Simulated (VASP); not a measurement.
# WCl6 under changes of volume

One of the cells (26.005 Å³/atom); the others are scaled copies at fixed shape and fractional positions:

```xyz
7
Lattice="3.0642 1.7691 5.5968 -3.0642 1.7691 5.5968 0.0000 -3.5382 5.5968" Properties=species:S:1:pos:R:3 pbc="T T T"
W     0.0000    0.0000    0.0000
Cl    2.1602   -0.2034    9.8504
Cl   -1.2563   -1.7691    9.8504
Cl   -0.9039    1.9725    9.8504
Cl   -2.1602    0.2034    6.9401
Cl    1.2563    1.7691    6.9401
Cl    0.9039   -1.9725    6.9401
```

- Program: VASP 6.6.1
- Functional: PBE
- Potentials or basis: VASP PAW PBE potentials, release 64 (W_sv, Cl)
- Cutoff: 520 eV
- k mesh: 5 × 5 × 5
- Occupations: fermi-dirac, width 0.05 eV
- Spin: no spin polarisation

```tsv
volume (Å³/atom)	energy over the lowest point (meV/atom)	pressure (GPa)	gap on the mesh (eV)	largest force (eV/Å)
23.965	146.58	13.6	1.91	2.791
24.475	?	?	?	?
24.985	73.94	9.2	1.87	1.901
26.005	26.61	5.6	1.83	1.147
26.515	10.97	4.1	1.81	0.819
27.025	0.00	2.7	1.78	0.533
```

Question: What does the run at 24.475 Å³/atom give?

Answer: Energy over the lowest point 106.77 meV/atom; pressure 11.3 GPa; gap on the mesh 1.89 eV; largest force 2.328 eV/Å.

Worked out: A Birch-Murnaghan fit of order 3 (a polynomial in V^(-2/3)) to the other rows has no minimum within the range. It gives 106.77 meV/atom at 24.475 Å³/atom, against the run's 106.77, and -dE/dV = 11.4 GPa, against 11.3. A straight line through the other rows of the gap, of slope -1.05 eV per unit of ln V, gives 1.89 eV, against the run's 1.89.

Energies are extrapolated to zero smearing.

Caveats: spin-orbit coupling is left out, which moves the levels of the heavy elements; an odd mesh through Γ misses points on the zone boundary, where band edges often lie; forces of over 1 eV/Å show positions far from the minimum, so gaps and moduli don't describe the material at rest (some runs).

Run times: 6 timed runs behind this (PBE equation of state; inputs of 7 atoms) took 2.7 to 4.7 min of wall time each (median 3.3 min), on one MPI rank of Intel Xeon Platinum 8259CL (Skylake/Cascade Lake). Launch command: `mpirun -np 1 vasp_std > vasp.out`. The hosts were shared with other jobs.
